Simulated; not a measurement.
Does relaxation matter for the field gradients of Li₆TeO₆?

Start: a COD entry, taken as it stands.

Space group R-3:H (No. 148); a = 7.9199, c = 6.9644 Å, γ = 120.00°.

| site | Wyckoff | site symmetry | x | y | z |
| --- | --- | --- | --- | --- | --- |
| Li | 18f | 1 | 0.2669 | 0.2367 | 0.3243 |
| Te | 3a | -3. | 0.0000 | 0.0000 | 0.0000 |
| O | 18f | 1 | 0.4441 | 0.1727 | 0.4925 |

One atom of each set is listed; the run and its k-mesh use a cell of 13 atoms with edges of 5.13, 5.13, 5.13 Å.

Method: Kohn–Sham DFT, PBE, plane waves and PAW, scalar-relativistic, 420 eV cutoff, Γ-centred 5×5×5 k-points, Fermi–Dirac smearing 0.02 eV.

The largest force at the start is 0.73 eV/Å. Relaxing the ions at fixed cell moves them by 0.026 Å at most (atom 8, O) and 0.019 Å rms. End positions:

Li (0.2667, 0.2361, 0.3252)
Te (0.0000, 0.0000, 0.0000)
O (0.4411, 0.1703, 0.4947)

```csv
site,moved (Å),first shell before,first shell after,V_zz before (10²¹ V/m²),η before
Li,0.008,5 O at 1.95–2.37 Å; also 2 Li at 2.60 Å,5 O at 1.95–2.37 Å; also 2 Li at 2.60 Å,-0.18,0.21
Te,0.000,6 O at 1.93 Å,6 O at 1.95 Å,0.65,0.00
O,0.026,"1 Te at 1.93 Å, 5 Li at 1.95–2.37 Å","5 Li at 1.95–2.37 Å, 1 Te at 1.95 Å",10.15,0.10
```

Question: What are V_zz and η after the relaxation?

Answer: 

| site | V_zz after | η after | change of V_zz |
| --- | --- | --- | --- |
| Li | -0.17 | 0.25 | +0.01 |
| Te | 0.73 | 0.00 | +0.08 |
| O | 10.68 | 0.09 | +0.53 |

The largest change of V_zz is on O, from 10.15 to 10.68. In per cent, |V_zz| changes by +12 on Te, +5 on O (all sites that start above 0.5).

Without spin–orbit coupling the gradients at and beside Te can be off by some per cent, at some sites by more. With these PAW files V_zz is typically within 2 to 3 % of all-electron values, but misses above 10 % occur on Li.
Before: At this cell the principal stresses reach 5 GPa in size with PBE, which can matter for small gradients.

Run times: of two timed runs behind this (inputs of 13 atoms), the shorter took 11 s of wall time and the longer 44 s, on one thread of Intel Xeon Platinum 8488C (Sapphire Rapids). Launch command: `dft run input.yaml --threads 1 --pin off --max-ram 2560MiB --backend cpu --events-out ev --progress --plain --runs-dir out`. The hosts were shared, and the program was a development build.
